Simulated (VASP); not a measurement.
Write the native input for VASP 6.6.1 that does the following.

```
Task                   : single point
Functional             : LDA
Potentials or basis    : VASP PAW LDA potentials, release 64 (Si, C)
Cutoff                 : 450 eV
k mesh                 : 2 × 3 × 3
Occupations            : gaussian, width 0.03 eV
Spin                   : collinear spin, ferromagnetic start
Starting moments       : [0.0, 0.0, 0.0, 0.0, 0.0, 0.0, 0.0, 0.0, 0.0, 0.0, 0.0, 0.75, 0.75, 0.75, 0.0, 0.0, 0.0, 0.0, 0.0, 0.75, 0.0, 0.0, 0.0] μB
Fixed moment           : 3 μB
Dq                     : -1
Further INCAR settings : LREAL = Auto; ALGO = Normal; EDIFF = 1e-05; NBANDS = 67; ISYM = 0; NELECT = 93.0
```

The structure of Si11C12 (a cell with a defect) lies in POSCAR:

```
Si11C12                                 
1.0
    0.0000000000      6.5370000000      6.5370000000
    4.3580000000      0.0000000000      4.3580000000
    4.3580000000      4.3580000000      0.0000000000
  Si              C             
    11    12
Direct
     0.0018439639697458    0.9979965612098149    0.5002950212974976
     0.0017910721763911    0.4980978851507720    0.0006383656385668
     0.0016816957246531    0.4985638855152474    0.5014850497405799
     0.3313434493720818    0.0005442569572435    0.0023644942322182
     0.3336894944863709    0.9996414003867560    0.5011869306276981
     0.3335949516311539    0.4995069810940725    0.0016809060920721
     0.3337087447833337    0.4991731844639653    0.5012365186759048
     0.6725628032716026    0.9968443383508735    0.9988176467920187
     0.6690695385537814    0.9984652739460366    0.5003606217175200
     0.6689935718992588    0.4982665187671366    0.0008342811909781
     0.6689937322671028    0.4981825811268469    0.5003932709589058
     0.0891327321473978    0.1329894131843245    0.1351350579338208
     0.0907628091435442    0.1322120449412107    0.5988536522272271
     0.0907179986800502    0.5964824229180081    0.1350528981608561
     0.0840674578048526    0.6238911785406763    0.6265620837007309
     0.4224620014115352    0.1210773290773651    0.1228665995990006
     0.4170137393007875    0.1237725303469575    0.6278904049911778
     0.4169177691061369    0.6261178597503578    0.1258901836672995
     0.4189483061276987    0.6232348693031320    0.6252895372660847
     0.7288345566399709    0.1354412123259518    0.1375906187825774
     0.7520254853948258    0.1232075100351082    0.6252281313540251
     0.7519019098132240    0.6232845949419206    0.1254895526015290
     0.7510042162945059    0.6242221676662135    0.6266061727517204
```

The input as run:

INCAR

```
SYSTEM = Si11C12
PREC = Accurate
ENCUT = 450
EDIFF = 1E-5
ISMEAR = 0
SIGMA = 0.03
LREAL = Auto
LASPH = .True.
NELM = 120
ALGO = Normal
ISIF = 2
LWAVE = .False.
LCHARG = .False.
ISPIN = 2
MAGMOM = 0 0 0 0 0 0 0 0 0 0 0 0.75 0.75 0.75 0 0 0 0 0 0.75 0 0 0
LORBIT = 11
NUPDOWN = 3
GGA = CA
NBANDS = 67
NELECT = 93.0
ISYM = 0
KPAR = 4
```

KPOINTS

```
Automatic mesh
0
Gamma
  2 3 3
  0 0 0
```

Potentials or basis: VASP PAW LDA potentials, release 64 (Si, C).

Launch:

```bash
$ cat potpaw_LDA.64/Si/POTCAR potpaw_LDA.64/C/POTCAR > POTCAR
$ mpirun -np 4 vasp_std > vasp.out
```

It gave:

```yaml
Largest_force: 0.185 eV/Å
Net_moment: 3.00 μB per cell
Site_moments: Si -0.01, +0.01, -0.00, +0.00; C +0.35, +0.01, +0.09, +0.03, +0.30 μB
Valence_electrons_inside_the_program's_atomic_spheres: Si 1.73, 1.72, 1.71; C 2.49, 2.48, 2.56, 2.53, 2.54, 2.55
```

Caveat: the k mesh is coarse (spacing up to 0.42 Å⁻¹), so the values aren't converged; the total moment is fixed, so each spin has its own Fermi level.

Run time: 2.1 min on 4 MPI ranks on Intel(R) Xeon(R) Platinum 8488C (Sapphire Rapids), with other jobs on the host, peak memory 0.41 GiB a rank.
